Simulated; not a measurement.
# HfPt: pressure against volume per atom

Results calculated with an electronic-structure code, not measured. Periodic Kohn-Sham DFT of a crystal at fixed atoms; pressure and stress are positive in compression; the energy is the free energy less that of spherical unpolarised free atoms; site moments are those in the method's own spheres, positive along +z.

Cell of the first row (space group Pm-3m, No. 221):
```
CELL_PARAMETERS angstrom
3.16410 0.00000 0.00000
0.00000 3.16410 0.00000
0.00000 0.00000 3.16410
ATOMIC_POSITIONS crystal
Hf 0.00000 0.00000 0.00000
Pt 0.50000 0.50000 0.50000
```

Settings of every row: method all-electron PAW; functional PBEsol; relativity scalar; k mesh 11x11x11; filling fermi-dirac; smearing width 0.03 eV; nucleus gaussian.

Atom start moment: 0 on all atoms.

Limits: no spin-orbit coupling on heavy atoms.

```csv
row,volume per atom (Å³),pressure (GPa)
1,15.838,30.254
2,16.175,23.874
3,16.512,18.191
4,16.681,15.576
5,16.849,?
6,17.018,10.734
7,17.186,8.481
8,17.523,4.268
9,17.86,0.411
```

Question: what pressure should row 5 give?

Worked fit of pressure. Take u = (V_r/V)^(2/3) − 1 with V_r = 16.849 Å³ an atom, which is twice the finite (Eulerian) strain; such expansions in the strain, on which the Birch-Murnaghan equation of state is built, carry the rest volume and the bulk modulus. The shown rows have u = 0.04212, 0.02759, 0.01356, 0.0067, -0.00663, -0.01312, -0.02581, -0.0381. Least squares give pressure = 13.0959 + 363.118 × u + 913 × u² + 3238 × u³ GPa; a parabola predicts inner rows, each left out in turn, worse (root mean square 0.054 against 0.0083 GPa). The rows lie off it by 0.002, -0.003, -0.005, 0.005, 0.006, -0.001, -0.008, 0.004 (root mean square 0.0047 GPa). The withheld row has u = 0, so the fit gives 13.0959 + 363.118 × (0) + 913 × (0)² + 3238 × (0)³ = 13.096 GPa.

The calculation gave 13.095 GPa. The fit lies 0.001 GPa (0.0034 % of the column's range) above it, one unit of the last digit.

Timing: 9 timed runs behind this (inputs of 2 atoms) took 13 to 25 s of wall time each (median 14 s), on one thread of Intel Xeon 6975P-C (Granite Rapids). Launch command: `dft run input.yaml --threads 1 --pin off --max-ram 3072MiB --backend cpu --events-out ev --progress --plain --runs-dir out`. The hosts were shared with other jobs. The program was a development build.
